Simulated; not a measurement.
# CaHBr, a database entry at a rescaled volume

```
Ca H Br
1.0
     3.91100    0.00000    0.00000
     0.00000    3.91100    0.00000
     0.00000    0.00000    8.01969
Ca H Br
2 2 2
Direct
  0.00000 0.50000 0.14000
  0.50000 0.00000 0.86000
  0.00000 0.00000 0.00000
  0.50000 0.50000 0.00000
  0.00000 0.50000 0.67000
  0.50000 0.00000 0.33000
```

Method: PBE, spin-orbit coupling; PAW, plane waves to 420 eV, 7×7×3 Γ-centred mesh, fermi-dirac occupations (width 0.0358 eV), atoms fixed.

The state carries no moments; the state need not be the lowest.

Question: What is the formation energy?

Answer: -1.30 eV an atom against the elements' usual phases (free molecules for gases, crystals otherwise, with no correction for O₂ or N₂), so it is bound against them; other compounds may still compete. Relaxing would lower it.

Question: How is the charge shared?

Answer: Bader charges in e: Ca +1.48, H -0.72, Br -0.77. In the mean Ca gives up most and Br takes most.

Question: What is the band gap?

Answer: The gap is 3.61 eV, indirect (the least direct gap found is 3.93 eV). A semilocal functional usually gives too small a gap.

Question: Where is the largest force?

Answer: The largest is on Ca1 (and as large on other atoms): 1.04 eV/Å, components (0.00, 0.00, 1.04). It makes 120° with the line to a nearest neighbour, H3 at 2.25 Å.

Origin: a database entry at a rescaled volume. Caveats: the mesh misses a band edge that the path finds.

The run behind this (6 atoms in its input) took 55 s of wall time on 2 threads (processor not recorded). The program was a development build.
